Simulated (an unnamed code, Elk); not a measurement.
# Bonding profile in AlRu

```
Al Ru
1.0
     2.99160    0.00000    0.00000
     0.00000    2.99160    0.00000
     0.00000    0.00000    2.99160
Al Ru
1 1
Direct
  0.00000 0.00000 0.00000
  0.50000 0.50000 0.50000
```

Atoms are numbered in the order listed.

Conventional cell: a = 2.992 Å, b = 2.992 Å, c = 2.992 Å, α = 90.00°, β = 90.00°, γ = 90.00°. Around Al (atom 1) lie 8 Ru at 2.59 Å. Around Ru (atom 2) lie 8 Al at 2.59 Å.

The cell is COD entry 1527371, as deposited and not checked against the literature; nothing was relaxed.

Spin polarisation is left out, and whether a magnetic state lies lower isn't shown here.

The calculation used DFT, PBE, all-electron APW+lo, Dirac cores, scalar-relativistic bands (Elk 11.2.3 with local patches).

Settings: a Γ-centred 10×10×10 k mesh, Fermi–Dirac smearing of 0.0816 eV, R·Kmax = 8 on the mean sphere radius, lmax = 10, no spin polarisation; Elk's stock basis has no local orbital for empty d or f shells, so empty levels can lie too high; the unnamed code's LAPW agrees with Elk's plain run of this crystal in finding no gap (where the two part, Elk's levels and gaps are left out).

The line runs from the nucleus of Ru2 to its nearest neighbour, Al1 or a periodic image of it, 2.591 Å away.

Sphere radii: Al 2.06, Ru 2.44 bohr.

The ELF can kink where the line crosses a sphere's surface.

Rows next to the minimum are withheld:

```tsv
x (Å)	density (e/Å³)	ELF
0.088	985	0.41
0.176	265	0.75
0.263	63.1	0.56
0.351	17.7	0.19
0.439	10.9	0.48
0.527	7.83	0.75
0.615	5.16	0.78
0.703	3.22	0.71
0.790	2	0.60
0.878	1.27	0.47
0.966	0.855	0.38
1.054	0.615	0.32
1.142	0.475	0.31
1.230	0.393	0.33
2.020	1.22	0.27
2.108	2.91	0.63
2.196	7.29	0.82
2.283	17.8	0.87
2.371	39.3	0.79
2.459	77.5	0.25
```

Question: Where is the density lowest on the line, and how low?

Answer: 0.28 e/Å³, about 1.62 Å from Ru2, where the ELF is 0.26.

Wall times with 2 atoms in the input: unnamed code, 16 s, on one thread (processor not recorded). Time covers all that its run computed. The unnamed code was a development build.
